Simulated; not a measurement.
# LiTaO₃ and a variant

Base: an entry of the Crystallography Open Database (COD) whose atoms were relaxed with PBE, the cell held.

```
Li Ta O
1.0
     2.57665    1.48763    4.59353
    -2.57665    1.48763    4.59353
     0.00000   -2.97525    4.59353
Li Ta O
2 2 6
Direct
  0.28714 0.28714 0.28714
  0.78714 0.78714 0.78714
  0.00514 0.00514 0.00514
  0.50514 0.50514 0.50514
  0.11970 0.37281 0.73081
  0.73081 0.11970 0.37281
  0.37281 0.73081 0.11970
  0.23081 0.87281 0.61970
  0.87281 0.61970 0.23081
  0.61970 0.23081 0.87281
```

Atom numbers follow the list; atoms alike are taken as one site, whose name carries the number of the first.

Computed with an electronic-structure code: DFT, PBE, plane waves and PAW, scalar-relativistic, 420 eV cutoff, Γ-centred 7×7×7 k-points, Fermi–Dirac smearing 0.02 eV.

Gradients in 10²¹ V/m²:

```tsv
site	atoms	V_zz base	η base	V_zz variant	η variant
Li	1, 2	0.095	0.00	0.065	0.00
Ta	3, 4	4.49	0.00	0.30	0.00
O	5, 6, 7, 8, 9, …	2.03	0.74	2.29	0.69
```

Task: Which change was made?
A. z stretched by 3 %, ions relaxed
B. volume scaled by 1.06, ions relaxed
C. z compressed by 1 %, ions relaxed
D. volume scaled by 0.98, ions relaxed

Result: A. The largest change of V_zz is on Ta, from 4.49 to 0.30. In per cent, |V_zz| changes by -93 on Ta, +13 on O (all sites that start above 0.5).

Without spin–orbit coupling the gradients at and beside Ta can be off by some per cent, at some sites by more. With these PAW files V_zz is typically within 2 to 3 % of all-electron values, but misses above 10 % occur on Li, Ta.

Cost: 5 timed runs behind this (inputs of 10 atoms) took 7.5 to 20 s of wall time each (median 14 s), on 4 threads of Intel Xeon 6975P-C (Granite Rapids). Launch command: `dft run input.yaml --threads 4 --pin off --max-ram 8192MiB --backend cpu --events-out ev --progress --plain --runs-dir out`. The hosts were shared, and the program was a development build.
